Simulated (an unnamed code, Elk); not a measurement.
# Do two all-electron codes agree on LiAg?

```
Li Ag
1.0
     3.12274    0.00000    0.00000
     0.00000    3.12274    0.00000
     0.00000    0.00000    3.12274
Li Ag
1 1
Direct
  0.50000 0.50000 0.50000
  0.00000 0.00000 0.00000
```

Atom numbers follow the list: Li1, Ag2.

Structure from Materials Project entry mp-2426 (possibly hypothetical), not relaxed further.

Levels of theory: DFT, PBE, all-electron LAPW, scalar-relativistic (unnamed code); DFT, PBE, all-electron APW+lo, Dirac cores, scalar-relativistic bands (Elk 11.2.3 with local patches).

For LAPW: a Γ-centred 12×12×12 k mesh, Fermi–Dirac smearing of 0.05 eV, basis error target 1 meV/atom, no spin polarisation. Elk uses a Γ-centred 9×9×9 k mesh, Fermi–Dirac smearing of 0.0544 eV, R·Kmax = 8 on the mean sphere radius, lmax = 10.

Levels are in eV from the Fermi level of each run, named by the unnamed code's filling and matched by band index.

| quantity | unnamed code | Elk | difference |
| --- | --- | --- | --- |
| third level below zero at M (0.500, 0.500, 0.000) | -4.437 | -4.425 | +0.012 |
| highest filled level at M (0.500, 0.500, 0.000) | -3.509 | -3.495 | +0.014 |
| lowest empty level at M (0.500, 0.500, 0.000) | 0.028 | 0.026 | -0.002 |
| third empty level at M (0.500, 0.500, 0.000) | 2.541 | 2.542 | +0.001 |
| third level below zero at Γ (0.000, 0.000, 0.000) | -4.006 | -3.993 | +0.013 |
| lowest empty level at Γ (0.000, 0.000, 0.000) | 6.946 | 6.969 | +0.023 |
| third level below zero at R (0.500, 0.500, 0.500) | -5.517 | -5.507 | +0.010 |
| highest filled level at R (0.500, 0.500, 0.500) | -3.479 | -3.465 | +0.014 |
| lowest empty level at R (0.500, 0.500, 0.500) | 4.414 | 4.415 | +0.001 |

Question: How closely do the listed levels (all under 8 eV) agree, and where least?

Answer: On average within 10 meV; the largest difference is 23 meV, for the lowest empty level at Γ (0.000, 0.000, 0.000). Mesh, smearing or basis can differ between the runs, so the differences give a measure of numerical error and don't rank the programs.

Wall-clock with 2 atoms in the input: unnamed code, 6.1 s, on one thread (processor not recorded). The unnamed code was a development build.
